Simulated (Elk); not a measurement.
## In: Kohn–Sham core eigenvalues

```
In
1.0
    -1.88253    1.88253    1.88253
     1.88253   -1.88253    1.88253
     1.88253    1.88253   -1.88253
In
1
Cartesian
  0.0000 0.0000 0.0000
```

The cell is the one relaxed in the Materials Project (mp-1184478), not relaxed further here; entries there can be hypothetical.

The calculation used Elk 11.2.3 with local patches, DFT, PBE, all-electron APW+lo, Dirac cores, scalar-relativistic bands.

Sampling and basis: a Γ-centred 11×11×11 k mesh, Fermi–Dirac smearing of 0.0272 eV, R·Kmax = 8 on the mean sphere radius, lmax = 10, no spin polarisation; no run of a second program bears this one out, and levels, gaps and moments can depend on Elk's basis and start.

Levels are Kohn–Sham eigenvalues in eV below the Fermi level. Cores are solved by the Dirac equation on point nuclei, without Breit or QED terms; the bands are scalar-relativistic. These are initial-state values: measured binding energies are usually larger (except deep s levels of the heaviest atoms), while splittings and shifts carry over better.

List the core levels of In.

1s 27733.3, 2s 4148.0, 2p1/2 3867.9, 2p3/2 3657.0, 3s 783.91, 3p1/2 670.89, 3p3/2 632.79, 3d3/2 432.97, 3d5/2 425.17, 4s 115.48.

What are the spin–orbit splittings of the core shells of In?

2p 210.9 eV, 3p 38.1 eV, 3d 7.8 eV.

Shifts from these values (positive: deeper below the Fermi level) under changes of the run:

```tsv
change	In 1s (eV)	In 4s (eV)
functional PBEsol	-14.92	-0.21
functional LDA	?	?
volume scaled by 0.94	+0.03	+0.04
volume scaled by 0.98	0.00	+0.01
volume scaled by 1.01	0.00	0.00
volume scaled by 1.04	0.00	-0.01
volume scaled by 0.96	+0.01	+0.02
volume scaled by 0.99	0.00	0.00
volume scaled by 1.02	0.00	-0.01
volume scaled by 1.06	-0.01	-0.02
```

Fill in "In 4s (eV)" for the row "functional LDA".

-0.40.

Fill in "In 1s (eV)" for the row "functional LDA".

-33.40.

Time and hardware: 11 timed runs behind this took 11 to 26 s of wall time each (median 13 s), on one thread of Arm Neoverse V1 or Arm Neoverse V2 (where recorded). Launch command of the longest: `OMP_NUM_THREADS=1 elk`. Some hosts were shared with other jobs.
